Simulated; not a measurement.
Does relaxation matter for the field gradients of Si3N4 with Zr replacing Si?

Start: a supercell of Si3N4 (space group P6_3/m) built from a COD entry (perhaps calculated rather than measured), with all atoms left at the host's positions.

Space group Pm (No. 6); a = 7.6044, b = 8.7189, c = 7.6044 Å, β = 120.00°.

| site | Wyckoff | site symmetry | x | y | z |
| --- | --- | --- | --- | --- | --- |
| Zr | 1b | m | 0.4061 | 0.5000 | 0.2315 |
| Si2 | 2c | 1 | 0.4061 | 0.1667 | 0.2315 |
| Si4 | 2c | 1 | 0.1746 | 0.3333 | 0.4061 |
| Si5 | 1a | m | 0.1746 | 0.0000 | 0.4061 |
| Si7 | 1b | m | 0.7685 | 0.5000 | 0.1746 |
| Si8 | 2c | 1 | 0.7685 | 0.1667 | 0.1746 |
| Si10 | 2c | 1 | 0.5939 | 0.3333 | 0.7685 |
| Si11 | 1a | m | 0.5939 | 0.0000 | 0.7685 |
| Si13 | 1b | m | 0.8254 | 0.5000 | 0.5939 |
| Si14 | 2c | 1 | 0.8254 | 0.1667 | 0.5939 |
| Si16 | 2c | 1 | 0.2315 | 0.3333 | 0.8254 |
| Si17 | 1a | m | 0.2315 | 0.0000 | 0.8254 |
| N19 | 1b | m | 0.2997 | 0.5000 | 0.9695 |
| N20 | 2c | 1 | 0.2997 | 0.1667 | 0.9695 |
| N22 | 2c | 1 | 0.3302 | 0.3333 | 0.2997 |
| N23 | 1a | m | 0.3302 | 0.0000 | 0.2997 |
| N25 | 1b | m | 0.0305 | 0.5000 | 0.3302 |
| N26 | 2c | 1 | 0.0305 | 0.1667 | 0.3302 |
| N28 | 2c | 1 | 0.7003 | 0.3333 | 0.0305 |
| N29 | 1a | m | 0.7003 | 0.0000 | 0.0305 |
| N31 | 1b | m | 0.6698 | 0.5000 | 0.7003 |
| N32 | 2c | 1 | 0.6698 | 0.1667 | 0.7003 |
| N34 | 2c | 1 | 0.9695 | 0.3333 | 0.6698 |
| N35 | 1a | m | 0.9695 | 0.0000 | 0.6698 |
| N37 | 1b | m | 0.6667 | 0.5000 | 0.3333 |
| N38 | 2c | 1 | 0.6667 | 0.1667 | 0.3333 |
| N40 | 2c | 1 | 0.3333 | 0.3333 | 0.6667 |
| N41 | 1a | m | 0.3333 | 0.0000 | 0.6667 |

One atom of each set is listed; the run and its k-mesh use a cell of 42 atoms with edges of 7.60, 7.60, 8.72 Å.

Computed with an electronic-structure code: DFT, PBE, plane waves and PAW, scalar-relativistic, 420 eV cutoff, Γ-centred 3×3×2 k-points, Fermi–Dirac smearing 0.01 eV.

The largest force at the start is 13 eV/Å. Relaxing the ions at fixed cell moves them by 0.311 Å at most (atom 37, N) and 0.114 Å rms.

| site | moved (Å) | first shell before | first shell after | V_zz before (10²¹ V/m²) | η before |
| --- | --- | --- | --- | --- | --- |
| Zr | 0.200 | 4 N at 1.73–1.74 Å | 4 N at 1.97–2.01 Å | 7.40 | 0.36 |
| Si4 | 0.104 | 4 N at 1.73–1.74 Å | 4 N at 1.68–1.74 Å | 0.96 | 0.19 |
| Si5 | 0.055 | 4 N at 1.73–1.74 Å | 4 N at 1.73 Å | 0.93 | 0.43 |
| Si7 | 0.160 | 4 N at 1.73–1.74 Å | 4 N at 1.68–1.73 Å | 0.74 | 0.58 |
| Si8 | 0.050 | 4 N at 1.73–1.74 Å | 4 N at 1.72–1.75 Å | 0.86 | 0.49 |
| Si10 | 0.049 | 4 N at 1.73–1.74 Å | 4 N at 1.72–1.77 Å | 1.01 | 0.49 |
| Si13 | 0.106 | 4 N at 1.73–1.74 Å | 4 N at 1.69–1.77 Å | 0.90 | 0.22 |
| Si17 | 0.018 | 4 N at 1.73–1.74 Å | 4 N at 1.73–1.74 Å | 0.99 | 0.50 |
| N22 | 0.303 | 2 Si at 1.74 Å, 1 Zr at 1.74 Å | 2 Si at 1.66–1.68 Å, 1 Zr at 1.97 Å | 3.88 | 0.18 |
| N23 | 0.098 | 3 Si at 1.74 Å | 3 Si at 1.69–1.73 Å | -4.75 | 0.02 |
| N25 | 0.190 | 3 Si at 1.74 Å | 3 Si at 1.73–1.74 Å | -4.87 | 0.12 |
| N32 | 0.024 | 3 Si at 1.74 Å | 3 Si at 1.73 Å | -4.97 | 0.08 |
| N37 | 0.311 | 1 Zr at 1.73 Å, 2 Si at 1.73 Å | 2 Si at 1.68–1.69 Å, 1 Zr at 2.00 Å | 4.16 | 0.21 |

(1) How do the gradients change?

Answers

(1) 

```csv
site,V_zz after,η after,change of V_zz
Zr,-6.98,0.88,–
Si4,-0.94,0.54,–
Si5,-0.56,0.93,–
Si7,-1.18,0.63,–
Si8,-0.78,0.97,–
Si10,-1.29,0.79,–
Si13,2.54,0.14,+1.64
Si17,0.93,0.63,-0.06
N22,2.88,0.29,-1.00
N23,-3.70,0.94,+1.05
N25,-4.45,0.38,+0.42
N32,-5.14,0.08,-0.17
N37,3.51,0.23,-0.65
```

The largest change of V_zz along a kept axis is on Si13, from 0.90 to 2.54. The whole tensor moves most on Zr, by 6.71 along its most changed direction. In per cent, |V_zz| changes by -6 to +183 on Si, -26 to +4 on N (all sites that start above 0.5, bar those whose gradient vanishes or changes sign or whose main axis turns by over 40°). Where |V_zz| stays above 0.1 and the axes keep their order, η moves most on N23, from 0.02 to 0.94. On N22, Si13 V_xx and V_yy change places (or their axes turn by over 50°), so the two values of η hide a larger change. On Zr, Si10, Si4, Si5, Si8, Si7 the largest principal value lies along another axis in the second run, so the two V_zz can't be compared directly. The table leaves out 15 of the 28 sites, with |V_zz| up to 5.05; their tensors move by 1.52 at most along any direction. The statements above cover all sites. The host's own positions weren't relaxed first, so part of the change far from the defect can be the host's relaxation.

The defect repeats with the cell of 42 atoms, so it feels its images: sites between two images don't show the values beside a lone defect, and zeros or small values of η there can come from the images' arrangement. N and Si carry a gradient in the pure host already, so the values there aren't the defect's effect alone. Without spin–orbit coupling (the program notes it for Zr) the gradients can shift by some per cent, and by up to a factor of two, as the program warns.
Before: The cell keeps the host's lattice, where the PBE pressure is 17 GPa. The neighbours have not yet relaxed around the defect (largest force 13 eV/Å), so the values at and beside it are those of a strained start, not of the defect in a real crystal.
After: The relaxation keeps the site symmetry m of the start, so the impurity can move only within its mirror plane; a start off the site could end lower. The cell keeps the host's lattice, where the PBE pressure is 13 GPa.

Cost: of two timed runs behind this (inputs of 42 atoms), the shorter took 52 s of wall time and the longer 3 min, on one thread of Intel Xeon 6975P-C (Granite Rapids). Launch command: `dft run input.yaml --threads 1 --pin off --max-ram 3072MiB --backend cpu --events-out ev --progress --plain --runs-dir out`. The machines were shared with other jobs. The program was a development build.
